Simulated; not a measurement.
# AlRh: the effect of functional

The system is AlRh.

```
Rh Al
1.0
     3.01650    0.00000    0.00000
     0.00000    3.01650    0.00000
     0.00000    0.00000    3.01650
Rh Al
1 1
Direct
  0.50000 0.50000 0.50000
  0.00000 0.00000 0.00000
```

The cell comes from a database or a generator and needn't be the stable form of this composition.

The cell isn't the ideal one: volume scaled by 1.04.

Alike in all runs:

- Program: an electronic-structure code
- Task: single point
- Potentials or basis: all-electron LAPW, scalar-relativistic
- Cutoff: 238 eV (chosen from the basis error)
- Basis error allowed: 0.001 eV/atom
- k mesh: 9 × 9 × 9
- Occupations: fermi-dirac, width 0.05 eV
- Spin: no spin polarisation

```tsv
functional	pressure (GPa)
LDA	-13.2
PBEsol	?
r2SCAN	-7.5
```

Task: What does the run with functional PBEsol give?

Result: Pressure -8.6 GPa.

Runs at the PBE level aren't shown here.

Wall time of the runs with 2 atoms in the input: LDA single point, 6 s; PBEsol single point, 9.1 s; r2SCAN single point, 12 s. They ran on one thread of Intel Xeon at 2.7 GHz. This isn't a like-for-like benchmark. The hosts were shared, and the program was a development build.
